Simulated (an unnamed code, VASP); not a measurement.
**In3Ga13O24 (Ga1.6In0.4O3, monoclinic beta-Ga2O3 type): VASP beside the unnamed code**

Aim: how closely do two programs agree when they are given the same cell, functional and k mesh? The cell is invented: As first built, before any earlier steps moved the atoms or strained the cell (in the runner's words): 1x2x1 conventional cells of the Ga2O3 type (40 atoms: 24 O, 13 Ga, 3 In); Ga/In share their sites, the best of 600 random draws by like-pair counts in two shells; start lattice of Ga2O3; atoms moved at random by 0.02 A. It may not be a known or stable phase. Of the first pair: The structure shown is the start of the unnamed-code relaxation below; VASP solves that cell, so the two are compared at the walk's first step.

Program: the unnamed code. Level of theory: plane waves, with VASP 6.6.1 beside it; r2SCAN. Results are calculated unless marked as measured.

**1. Starting point**

The cell holds 40 atoms: 24 O, 13 Ga and 3 In. Its edges and angles: a = 12.467 Å, b = 6.233 Å, c = 5.898 Å, α = 90.0°, β = 103.7°, γ = 90.0°. It derives from Ga2O3 (Ga2O3 type, space group 12), repeated 1×2×1. As first built, before any earlier steps moved the atoms or strained the cell (in the runner's words): 1x2x1 conventional cells of the Ga2O3 type (40 atoms: 24 O, 13 Ga, 3 In); Ga/In share their sites, the best of 600 random draws by like-pair counts in two shells; start lattice of Ga2O3; atoms moved at random by 0.02 A.

**2. The unnamed code: relaxation, r2SCAN**

The unnamed code runs on its default PAW (the set named soft_2) files.

The two programs are compared at the cell with which this relaxation starts, whose forces are those of its first step.

input.yaml

```yaml
crystal:
  lattice:
    - [12.46738, -0.00258, 0.0228]
    - [-0.00128, 6.23256, 0.00038]
    - [-1.40423, 0.00065, 5.72865]
  atoms:
    - { symbol: O, position: [0.15894, 0.00214, 0.10501] }
    - { symbol: O, position: [0.33864, 0.27074, 0.90407] }
    - { symbol: O, position: [0.15817, 0.00563, 0.54732] }
    - { symbol: O, position: [0.32332, 0.2636, 0.42621] }
    - { symbol: O, position: [0.50631, 0.01958, 0.25688] }
    - { symbol: O, position: [0.00299, 0.25026, 0.74406] }
    - { symbol: O, position: [0.68477, 0.25016, 0.13094] }
    - { symbol: O, position: [0.83952, 0.99702, 0.89041] }
    - { symbol: O, position: [0.68714, 0.24861, 0.55955] }
    - { symbol: O, position: [0.83173, 0.99109, 0.44135] }
    - { symbol: O, position: [0.9906, 0.24941, 0.25021] }
    - { symbol: O, position: [0.50653, 0.98495, 0.7403] }
    - { symbol: O, position: [0.15371, 0.49747, 0.10687] }
    - { symbol: O, position: [0.31587, 0.73305, 0.8877] }
    - { symbol: O, position: [0.16698, 0.48908, 0.55855] }
    - { symbol: O, position: [0.31251, 0.73715, 0.43344] }
    - { symbol: O, position: [0.51257, 0.47846, 0.27572] }
    - { symbol: O, position: [0.00497, 0.74763, 0.74572] }
    - { symbol: O, position: [0.66478, 0.74929, 0.11643] }
    - { symbol: O, position: [0.83727, 0.50052, 0.88964] }
    - { symbol: O, position: [0.67803, 0.74866, 0.56948] }
    - { symbol: O, position: [0.83294, 0.50761, 0.44172] }
    - { symbol: O, position: [0.9931, 0.7491, 0.25159] }
    - { symbol: O, position: [0.49552, 0.52729, 0.74477] }
    - { symbol: Ga, position: [0.08481, 0.99949, 0.79217] }
    - { symbol: Ga, position: [0.41395, 0.25481, 0.21259] }
    - { symbol: Ga, position: [0.15109, 0.2512, 0.30732] }
    - { symbol: Ga, position: [0.90932, 0.99845, 0.20459] }
    - { symbol: Ga, position: [0.668, 0.00232, 0.32182] }
    - { symbol: Ga, position: [0.84606, 0.24866, 0.69303] }
    - { symbol: Ga, position: [0.08826, 0.49852, 0.79201] }
    - { symbol: Ga, position: [0.15125, 0.74899, 0.3016] }
    - { symbol: Ga, position: [0.3325, 0.50432, 0.68027] }
    - { symbol: Ga, position: [0.59645, 0.75108, 0.8008] }
    - { symbol: Ga, position: [0.90941, 0.49994, 0.2024] }
    - { symbol: Ga, position: [0.67085, 0.49738, 0.32388] }
    - { symbol: Ga, position: [0.84499, 0.74896, 0.68747] }
    - { symbol: In, position: [0.33452, 0.00159, 0.68512] }
    - { symbol: In, position: [0.593, 0.2614, 0.80039] }
    - { symbol: In, position: [0.41692, 0.74388, 0.21056] }
kpoints:
  mp_grid: { grid: [2, 3, 3], shift: [0.5, 0.0, 0.0] }
hamiltonian:
  xc: r2scan
scf:
  occupations: { method: fermi_dirac, width: 0.01 }
output:
  forces: true
  stress: true
relax:
  f_tol: 0.02
  max_steps: 45
  cell: { stress_tol: 0.1 }
```

On the command line:

```
$ dft run input.yaml --threads 8 --pin off --max-ram 15360MiB --backend cpu --events-out ev --progress --plain --runs-dir out
```

Numbers of over 12 decimals in the logs are rounded to 6 here.

The program printed:

```text
The last accepted step is kept in <dir> (removed where the run ends without a failure and the disk answers)
Engine: dft, x86_64-unknown-linux-gnu
Pseudopotentials: kind: paw
Pseudopotential: O, paw, valence charge 6, recommended cutoff 500 eV (meta_gga), O.paw
Pseudopotential: Ga, paw, valence charge 13, recommended cutoff 500 eV (meta_gga), Ga.paw
Pseudopotential: In, paw, valence charge 13, recommended cutoff 500 eV (meta_gga), In.paw
Functional definition: r2SCAN
  parameter k0 = 0.174
  parameter k1 = 0.065
  parameter a1 = 4.9479
  exchange = r2scan_x(k0 = k0, k1 = k1, a1 = a1)
  correlation = r2scan_c
Crystal: 40 atoms, lattice volume = 445.337 Å³
Basis set: ecut = 500 eV, 11337 PW (Γ), exchange–correlation on 384×192×180 points (64 copies of the dense FFT grid, shifted against one another)
Bands: 216, of which v1, the nominal top of the filled ones, is band 176 counted from 1 (175 counted from 0)
Symmetry: 1 space group operations
Space group: P1 (ITA 1), of the structure as read, at distance tolerance 7.6e-5 Å
k-points: 9 of 18 (time reversal used)
Non-local potential: O, projectors of the file, l = 0: 2, l = 1: 2, l = 2: 1
Non-local potential: Ga, projectors of the file, l = 0: 2, l = 1: 2, l = 2: 3, l = 3: 1
Non-local potential: In, projectors of the file, l = 0: 2, l = 1: 2, l = 2: 2, l = 3: 2
PAW form: soft (Blöchl's): semilocal exchange-correlation on the pseudo side does not see the compensation charge
PAW frozen core: O, regenerated for the run's functional (the file was generated under x = pbe(κ = 0.804, μ = 0.219515), c = pbe(β = 0.066725))
PAW frozen core: Ga, regenerated for the run's functional (the file was generated under x = pbe(κ = 0.804, μ = 0.219515), c = pbe(β = 0.066725))
PAW frozen core: In, regenerated for the run's functional (the file was generated under x = pbe(κ = 0.804, μ = 0.219515), c = pbe(β = 0.066725))
PAW one-centre angular grid: O, 302 points (default); XC on 160 Gauss nodes
PAW one-centre angular grid: Ga, 590 points (default); XC on 160 Gauss nodes
PAW one-centre angular grid: In, 590 points (default); XC on 289 of its mesh's 2783 points in the sphere
Initial density: superposition of atomic densities (neutral atoms: chi_scale 0, normalization atom), corrected by the library's trained network
Initial wavefunctions: pseudopotential atomic-orbital guess
Functional: x = r2scan, c = r2scan; τ floored in thin density (d = 2e-4 eV/Å³)
SCF iter   1: F=—  HF=-79771.538096 eV  |F-HF|=—  |Δ(HF+E_count)|=         —  Δρ=1.32e-2  dr2=4.06e-1  dr2_τ=1.53e0  ethr=1.77e-3  ⟨swp⟩=6.0  Hψ=7228  notcnv=0  defer=10
preconditioner: auto → Resta (q_TF=auto, 2.623 Å⁻¹)  ε∞=4.2  [insulator: Δε(μ)=2.739 eV  Ē_g=18.426 eV  σ=0.010 eV  W_gap=1.00  n_scr=146 (ndim 8)  ℏωp=33.0 eV  f_vac=0.014  D(μ)=0.00/eV (n_scr^D=0)  ε∞_Penn≈4.2]
SCF iter   2: F=—  HF=-79772.163755 eV  |F-HF|=—  |Δ(HF+E_count)|=   6.26e-1  Δρ=6.56e-3  dr2=1.11e-1  dr2_τ=4.99e-3  ethr=1.15e-4  ⟨swp⟩=3.0  Hψ=3927  notcnv=0  defer=306
SCF iter   3: F=—  HF=-79772.161330 eV  |F-HF|=—  |Δ(HF+E_count)|=   2.42e-3  Δρ=3.07e-3  dr2=1.59e-2  dr2_τ=1.68e-3  ethr=3.15e-5  ⟨swp⟩=2.1  Hψ=2962  notcnv=0  defer=198
automatic band count: iteration 3 solves 204 bands in place of 216: the levels show a gap, and the empty bands left out lie too high to hold charge; the band table lists the bands solved (type scf.n_extra_bands for more)
SCF iter   4: F=—  HF=-79772.157793 eV  |F-HF|=—  |Δ(HF+E_count)|=   3.54e-3  Δρ=5.13e-4  dr2=9.05e-4  dr2_τ=2.31e-4  ethr=4.52e-6  ⟨swp⟩=2.1  Hψ=3061  notcnv=0  defer=198
SCF iter   5: F=—  HF=-79772.158055 eV  |F-HF|=—  |Δ(HF+E_count)|=   2.61e-4  Δρ=1.73e-4  dr2=8.85e-5  dr2_τ=9.51e-6  ethr=2.57e-7  ⟨swp⟩=2.2  Hψ=2890  notcnv=0  defer=198
SCF iter   6: F=—  HF=-79772.157979 eV  |F-HF|=—  |Δ(HF+E_count)|=   7.59e-5  Δρ=6.52e-5  dr2=1.52e-5  dr2_τ=2.28e-6  ethr=2.51e-8  ⟨swp⟩=2.0  Hψ=3386  notcnv=0  defer=198
SCF iter   7: F=—  HF=-79772.157977 eV  |F-HF|=—  |Δ(HF+E_count)|=   1.71e-6  Δρ=1.98e-5  dr2=1.44e-6  dr2_τ=1.95e-7  ethr=4.33e-9  ⟨swp⟩=2.0  Hψ=3222  notcnv=0  defer=198
SCF iter   8: F=—  HF=-79772.157977 eV  |F-HF|=—  |Δ(HF+E_count)|=   3.28e-7  Δρ=5.28e-6  dr2=1.25e-7  dr2_τ=8.67e-9  ethr=4.08e-10  ⟨swp⟩=2.0  Hψ=3175  notcnv=0  defer=198
SCF iter   9: F=-79772.157977 eV  HF=-79772.157977 eV  |F-HF|=2.76e-8  |Δ(HF+E_count)|=   7.40e-8  Δρ=3.16e-6  dr2=3.35e-8  dr2_τ=4.42e-9  ethr=2.84e-11  ⟨swp⟩=4.0  Hψ=5850  notcnv=0
SCF 1 converged in 9 iterations: F = -79772.157977 eV  dr2 = 3.35e-8
  greatest PAW one-centre occupation: 0.997 electrons in one spin orbital (limit 2), on the Ga atom at site 35 (counted from 0), in its partial waves of l = 2
[...]
iter 1 solved again at ethr=2.89e-8 eV; its pass at ethr=3.10e-3 eV (dr2=1.02e-4 eV) is discarded
SCF iter   1: F=—  HF=-79772.172583 eV  |F-HF|=—  |Δ(HF+E_count)|=         —  Δρ=1.20e-5  dr2=8.77e-8  dr2_τ=2.45e-7  ethr=2.89e-8  ⟨swp⟩=4.8  Hψ=13723  notcnv=0  defer=1
preconditioner: auto → Resta (q_TF=auto, 2.625 Å⁻¹)  ε∞=4.2  [insulator: Δε(μ)=2.748 eV  Ē_g=18.363 eV  σ=0.010 eV  W_gap=1.00  n_scr=140 (ndim 8)  ℏωp=33.1 eV  f_vac=0.016  D(μ)=0.00/eV (n_scr^D=0)  ε∞_Penn≈4.2]
[...]
SCF converged after 4 iterations
Free energy (F): -79772.172433 eV
Harris-Foulkes:  -79772.172433 eV  (|F-HF|=1.46e-11)
Internal energy: -79772.172433 eV  (E = F + TS)
E sigma→0 (E₀):  -79772.172433 eV
Fermi energy:    9.042780 eV
--- Per-component energies (eV) ---
  E_band       = -602.416576
  E_kinetic    = 6481.245407
  E_local      = -34940.483474  (includes V_loc(G=0)·N_el)
  E_nonlocal   = 7927.304416
  E_hartree    = 15455.885613
  E_xc         = -3148.885225
  E_vxc        = -3590.852212  (∫ρ·V_xc dr)
  E_paw        = -42599.561214  (= ΣΔE_a)
  E_vpaw       = -7611.003873  (= ΣTr[D̂ρ^β])
  E_aug_tail   = 0.023649  (compensation charges beyond the density's cutoff)
  E_vtau       = 219.576205  (kinetic-family band-sum trace: ∫τ·v_τ [+ j·A + Jᵃ·Aᵃ] dr)
  E_ewald      = -28941.341752
  E_core_change = -6.359853  (= ΣΔE_core)
  E_smearing   = -0.000000  (= −TS)
  E_closure    = 0.000000  (closes the sum)
  Σ components = -79772.172433   (vs F -79772.172433, Δ=0.00e0)
--- Forces (eV/Å), atoms counted from 1 ---
  atom   1  O      0.00043362     0.00188294     0.00348437
  atom   2  O      0.00336385    -0.00313216    -0.00130533
  atom   3  O      0.00350953    -0.00147541    -0.00202262
  atom   4  O      0.00443586    -0.00168152     0.00187770
  atom   5  O     -0.00364858    -0.00020335    -0.00039504
  atom   6  O     -0.00088378    -0.00089168     0.00005338
  atom   7  O     -0.00209183    -0.00119102    -0.00010420
  atom   8  O     -0.00046322    -0.00208417    -0.00206413
  atom   9  O     -0.00172963    -0.00123983    -0.00414897
  atom  10  O     -0.00198218     0.00085730     0.00132400
  atom  11  O      0.00061639     0.00014830    -0.00040546
  atom  12  O     -0.00498912     0.00175236    -0.00016126
  atom  13  O     -0.00079508    -0.00087112     0.00135182
  atom  14  O      0.00306824     0.00275519    -0.00069173
  atom  15  O      0.00340131     0.00082774    -0.00033611
  atom  16  O      0.00169769     0.00208812     0.00369389
  atom  17  O     -0.00355922     0.00189695    -0.00080067
  atom  18  O      0.00012219     0.00056748     0.00028799
  atom  19  O     -0.00390569     0.00033693    -0.00011302
  atom  20  O      0.00077532     0.00203682    -0.00099737
  atom  21  O     -0.00569357     0.00117870     0.00010471
  atom  22  O     -0.00222845    -0.00026633     0.00062725
  atom  23  O      0.00201117     0.00009977     0.00069570
  atom  24  O      0.00018710    -0.00003455    -0.00172190
[...]
atom  33  Ga    -0.00487920     0.00481199     0.00065864
  atom  34  Ga     0.00380534    -0.00106266     0.00012188
  atom  35  Ga     0.00004229     0.00050417     0.00029990
  atom  36  Ga     0.00465490    -0.00123269     0.00044968
  atom  37  Ga     0.00296693     0.00002813     0.00425118
  atom  38  In    -0.00149745    -0.00811815     0.00642264
  atom  39  In     0.00419793    -0.00059985     0.00217505
  atom  40  In     0.00083512     0.00182108    -0.00615937
  max |Σ_I F_I| component: 5.05e-5 eV/Å
--- Stress (GPa, compression-positive) ---
        0.001373       0.001244      -0.002101
        0.001247       0.003667      -0.000587
       -0.002094      -0.000580      -0.002028
  P = ⅓ Tr σ = 0.0010 GPa (0.010 kbar)
--- Relaxed structure (5 steps of the walk, 4 accepted, 1 SCFs on fresh bases) ---
  F+E_penalty+E_count = -79772.17243255 eV   max|allowed force component| = 8.119e-3 eV/Å   (the final SCF, on the basis selected at the relaxed cell)
  cell:  # Å, volume = 443.8436 Å³
    - [12.450947, -0.00554665, 0.00545453]
    - [-0.00276512, 6.221603, 0.000903317]
    - [-1.410350, 0.00146319, 5.728996]
  atoms:
    - { symbol: O, position: [0.157826, 0.00254618, 0.104493] }
    - { symbol: O, position: [0.339768, 0.271083, 0.904684] }
    - { symbol: O, position: [0.158062, 0.00632265, 0.548307] }
    - { symbol: O, position: [0.323461, 0.263578, 0.425521] }
    - { symbol: O, position: [0.506436, 0.019577, 0.259039] }
    - { symbol: O, position: [0.00280111, 0.250243, 0.743823] }
    - { symbol: O, position: [0.683340, 0.250119, 0.130071] }
    - { symbol: O, position: [0.840550, 0.996676, 0.890662] }
    - { symbol: O, position: [0.687886, 0.248338, 0.559788] }
    - { symbol: O, position: [0.831600, 0.990243, 0.439951] }
    - { symbol: O, position: [0.990393, 0.249448, 0.250259] }
    - { symbol: O, position: [0.506676, 0.985085, 0.741719] }
    - { symbol: O, position: [0.152839, 0.497463, 0.106621] }
    - { symbol: O, position: [0.317497, 0.733110, 0.888483] }
    - { symbol: O, position: [0.167023, 0.488020, 0.560065] }
    - { symbol: O, position: [0.311745, 0.737140, 0.433341] }
    - { symbol: O, position: [0.512819, 0.477551, 0.275188] }
    - { symbol: O, position: [0.00501574, 0.747516, 0.745481] }
    - { symbol: O, position: [0.663954, 0.749140, 0.115914] }
    - { symbol: O, position: [0.838347, 0.500447, 0.889887] }
    - { symbol: O, position: [0.678070, 0.748363, 0.570491] }
    - { symbol: O, position: [0.832721, 0.508304, 0.440290] }
    - { symbol: O, position: [0.993228, 0.749026, 0.251701] }
    - { symbol: O, position: [0.495350, 0.528250, 0.742771] }
    - { symbol: Ga, position: [0.084622, 0.999626, 0.791452] }
    - { symbol: Ga, position: [0.413968, 0.254375, 0.213057] }
    - { symbol: Ga, position: [0.150860, 0.251563, 0.307756] }
    - { symbol: Ga, position: [0.909346, 0.998180, 0.204938] }
    - { symbol: Ga, position: [0.668080, 0.00248396, 0.321210] }
    - { symbol: Ga, position: [0.846242, 0.248506, 0.693783] }
    - { symbol: Ga, position: [0.088172, 0.498360, 0.791806] }
    - { symbol: Ga, position: [0.151040, 0.749246, 0.300676] }
    - { symbol: Ga, position: [0.332322, 0.504633, 0.680970] }
    - { symbol: Ga, position: [0.596513, 0.751668, 0.800470] }
    - { symbol: Ga, position: [0.909376, 0.500049, 0.202828] }
    - { symbol: Ga, position: [0.670907, 0.497005, 0.323416] }
    - { symbol: Ga, position: [0.844964, 0.748796, 0.686735] }
    - { symbol: In, position: [0.334437, 0.00188124, 0.685043] }
    - { symbol: In, position: [0.593071, 0.262256, 0.798189] }
    - { symbol: In, position: [0.416962, 0.743274, 0.213081] }
```

Elapsed: 2.6 min, on 8 threads of Intel Xeon at 2.70GHz, shared host; peak memory 5.1 GiB.

(Continued in part 2 of 2.)

[Lines on the potential files, build, host, timing and source positions are cut from VASP's logs without a mark.]

[Logs are printed without paths, hosts, clocks, repeated set-up lines and the standing remarks that a program may print on its own settings, such as how far it seeks lower states.]

[Hosts, paths, dates, database ids (printed as entryN), source tags and the programs' standing remarks are cut or masked in the printed files.]

[VASP runs that did not converge can be left out without a line of their own.]
